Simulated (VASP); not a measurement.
Input of a VASP 6.6.1 run:

INCAR

```
SYSTEM = Sr3SnO
PREC = Accurate
ENCUT = 520
EDIFF = 1E-6
ISMEAR = -1
SIGMA = 0.05
LREAL = .FALSE.
LASPH = .TRUE.
NELM = 60
ALGO = Normal
ISIF = 2
LWAVE = .FALSE.
LCHARG = .FALSE.
GGA = PE
NBANDS = 33
```

KPOINTS

```
regular mesh
0
G
  5 5 5
  0 0 0
```

POSCAR

```
Sr3SnO
1.0
    5.1200000000      0.0000000000      0.0000000000
    0.0000000000      5.1200000000      0.0000000000
    0.0000000000      0.0000000000      5.1200000000
Sn Sr O
1 3 1
Direct
    0.0000000000      0.0000000000      0.0000000000
    0.5000000000      0.5000000000      0.0000000000
    0.5000000000      0.0000000000      0.5000000000
    0.0000000000      0.5000000000      0.5000000000
    0.5000000000      0.5000000000      0.5000000000
```

File KPOINTS_OPT:

```
path GXMGRX,MR
10
line-mode
reciprocal
 0.0000000000  0.0000000000  0.0000000000  G
 0.0000000000  0.5000000000  0.0000000000  X

 0.0000000000  0.5000000000  0.0000000000  X
 0.5000000000  0.5000000000  0.0000000000  M

 0.5000000000  0.5000000000  0.0000000000  M
 0.0000000000  0.0000000000  0.0000000000  G

 0.0000000000  0.0000000000  0.0000000000  G
 0.5000000000  0.5000000000  0.5000000000  R

 0.5000000000  0.5000000000  0.5000000000  R
 0.0000000000  0.5000000000  0.0000000000  X

 0.5000000000  0.5000000000  0.0000000000  M
 0.5000000000  0.5000000000  0.5000000000  R
```

Potentials or basis: VASP PAW PBE potentials, release 64 (Sn_d, Sr_sv, O).

Command:

```sh
$ cat potpaw_PBE.64/Sn_d/POTCAR potpaw_PBE.64/Sr_sv/POTCAR potpaw_PBE.64/O/POTCAR > POTCAR
$ mpirun -np 1 vasp_std > vasp.out
```

Q: Estimate the pressure.

A: 1.6 GPa.

Q: Predict the band gap along the path.

A: None (metal or under the smearing width).

Levels at the corners of the path, in eV from the Fermi level:
| point | band 21 | band 22 | band 23 | band 24 | band 25 | band 26 | band 27 | band 28 | band 29 | band 30 |
| --- | --- | --- | --- | --- | --- | --- | --- | --- | --- | --- |
| Γ | -3.52 | -3.52 | -0.20 | -0.20 | 0.07 | 0.07 | 0.07 | 0.57 | 0.57 | 0.57 |
| X | -3.65 | -3.65 | -2.94 | -0.88 | -0.88 | 1.08 | 1.09 | 2.25 | 2.39 | 2.73 |
| X | -3.65 | -3.65 | -2.94 | -0.88 | -0.88 | 1.08 | 1.09 | 2.25 | 2.39 | 2.73 |
| M | -4.81 | -3.79 | -2.02 | -2.02 | -1.18 | 1.61 | 2.22 | 2.22 | 2.25 | 2.25 |
| M | -4.81 | -3.79 | -2.02 | -2.02 | -1.18 | 1.61 | 2.22 | 2.22 | 2.25 | 2.25 |
| Γ | -3.52 | -3.52 | -0.20 | -0.20 | 0.07 | 0.07 | 0.07 | 0.57 | 0.57 | 0.57 |
| Γ | -3.52 | -3.52 | -0.20 | -0.20 | 0.07 | 0.07 | 0.07 | 0.57 | 0.57 | 0.57 |
| R | -4.94 | -4.94 | -1.09 | -1.09 | -1.09 | 0.85 | 0.85 | 0.85 | 2.81 | 2.81 |
| R | -4.94 | -4.94 | -1.09 | -1.09 | -1.09 | 0.85 | 0.85 | 0.85 | 2.81 | 2.81 |
| X | -3.65 | -3.65 | -2.94 | -0.88 | -0.88 | 1.08 | 1.09 | 2.25 | 2.39 | 2.73 |
| M | -4.81 | -3.79 | -2.02 | -2.02 | -1.18 | 1.61 | 2.22 | 2.22 | 2.25 | 2.25 |
| R | -4.94 | -4.94 | -1.09 | -1.09 | -1.09 | 0.85 | 0.85 | 0.85 | 2.81 | 2.81 |

Caveat: spin-orbit coupling is left out, which moves the levels of the heavy elements.

The PBE band structure behind this (5 atoms in its input) took 2.9 min of wall time on one MPI rank of Intel Xeon Platinum 8488C (Sapphire Rapids). The host was shared, so the time is rough.
